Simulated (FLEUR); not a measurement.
**SmS under changes of volume**

One of the cells (25.412 Å³/atom); the others are scaled copies at fixed shape and fractional positions:

```
CELL_PARAMETERS angstrom
0.00000 2.94000 2.94000
2.94000 0.00000 2.94000
2.94000 2.94000 0.00000
ATOMIC_POSITIONS crystal
Sm 0.50000 0.50000 0.50000
S 0.00000 0.00000 0.00000
```

```yaml
Program: FLEUR MaX-R8.1 (later development tree)
Functional: PBEsol
Potentials_or_basis: all-electron
Basis: FLAPW
Kmax: 4.58 1/bohr
k_mesh: 8 × 8 × 8
Occupations: fermi-dirac, width 0.05 eV
Spin: collinear spin, ferromagnetic start
Starting_moments: "[5.001, 0.0] μB"
```

| volume (Å³/atom) | energy over the lowest point (meV/atom) | moment (μB per cell) |
| --- | --- | --- |
| 23.887 | 0.00 | 5.88 |
| 24.396 | ? | ? |
| 24.904 | 19.58 | 5.92 |
| 25.412 | 33.78 | 5.93 |
| 25.920 | 50.49 | 5.95 |
| 26.429 | 69.50 | 5.96 |
| 26.937 | 90.60 | 5.96 |

Question: What does the run at 24.396 Å³/atom give?

Answer: Energy over the lowest point 8.17 meV/atom; moment 5.90 μB per cell.

Worked out: A Birch-Murnaghan fit of order 3 (a polynomial in V^(-2/3)) to the other rows has no minimum within the range. It gives 8.24 meV/atom at 24.396 Å³/atom, against the run's 8.17. A parabola through the other rows of the moment, of slope 0.0394 μB per Å³/atom there, gives 5.90 μB, against the run's 5.90.

Energies are extrapolated to zero smearing.

Caveats: the magnetic or orbital state may not be the lowest; without U or exact exchange the f levels are misplaced, which can close gaps and shift moments and volumes.

Cost: 7 timed runs behind this (PBEsol equation of state; inputs of 2 atoms) needed 4.2 to 5.6 min of wall time each (median 4.9 min), on one thread of Arm Neoverse V2. Launch command: `inpgen -f crystal.txt -profile fastHighL; fleur_MPI`. The hosts were shared with other jobs.
